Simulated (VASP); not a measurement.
Ag3Pt4, 7 atoms in the cell. The cell holds a slab with vacuum, 7 atoms: a = 2.795 Å, b = 2.795 Å, c = 29.239 Å, α = 90.00°, β = 90.00°, γ = 120.00°. 

```yaml
Program: VASP 6.6.1
Task: relaxation of the atoms
Functional: PBEsol
Dispersion: D3
Potentials_or_basis: VASP PAW PBE potentials, release 64 (Pt, Ag)
Cutoff: 520 eV
k_mesh: 8 × 8 × 1
Occupations: fermi-dirac, width 0.05 eV
Spin: no spin polarisation
Dipole_correction: yes
Atoms_held_fixed_from_0: "[0, 4, 1]"
Further_INCAR_settings: ALGO = Normal; EDIFF = 1e-06; IBRION = 2; EDIFFG = -0.01; NSW = 40
```

Potentials or basis: VASP PAW PBE potentials, release 64 (Pt, Ag).

Run with:

```console
$ cat potpaw_PBE.64/Pt/POTCAR potpaw_PBE.64/Ag/POTCAR > POTCAR
$ mpirun -np 1 vasp_std > vasp.out
```

Hardware: 1 thread of Intel(R) Xeon(R) Platinum 8488C (Sapphire Rapids), with other jobs on the host.

**Question.** Estimate the wall time of this run.

**Answer.** Wall time 32 min on 1 thread of Intel(R) Xeon(R) Platinum 8488C (Sapphire Rapids), on a shared host, peak memory 0.41 GiB. Counts: scf iterations 260, k points 10, ion steps 18.
